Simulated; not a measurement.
MnPt3:

```
Pt Mn
1.0
     3.90000    0.00000    0.00000
     0.00000    3.90000    0.00000
     0.00000    0.00000    3.90000
Pt Mn
3 1
Cartesian
  1.9500 1.9500 0.0000
  1.9500 0.0000 1.9500
  0.0000 1.9500 1.9500
  0.0000 0.0000 0.0000
```

Base run:

```yaml
Program: an electronic-structure code
Functional: LDA
Potentials_or_basis: all-electron LAPW, scalar-relativistic
Cutoff: 254 eV
Density_cutoff: 1016 eV
Basis_error_allowed: 0.002 eV/atom
k_mesh: 7 × 7 × 7
Occupations: fermi-dirac, width 0.05 eV
Spin: collinear spin, ferromagnetic start
Starting_moments: "[0.0, 0.0, 0.0, 4.0] μB"
```

Its results: pressure -10.7 GPa; net moment 4.16 μB per cell; site moments Pt +0.14; Mn +3.73 μB.

Problem. The run is repeated on the same cell with these changes: functional from LDA to PBEsol. What comes out?

Solution. Pressure -4.9 GPa; net moment 4.21 μB per cell; site moments Pt +0.14; Mn +3.81 μB.

PBEsol binds less tightly than LDA, so the same cell stands under more pressure.

Not every run made on this cell is shown here.

Wall-clock times with 4 atoms in the input: LDA band structure, 43 s; PBEsol band structure, 43 s. They ran on 4 threads of Arm Neoverse V2. Each time covers all that its run computed. The hosts were shared with other jobs. The program was a development build.
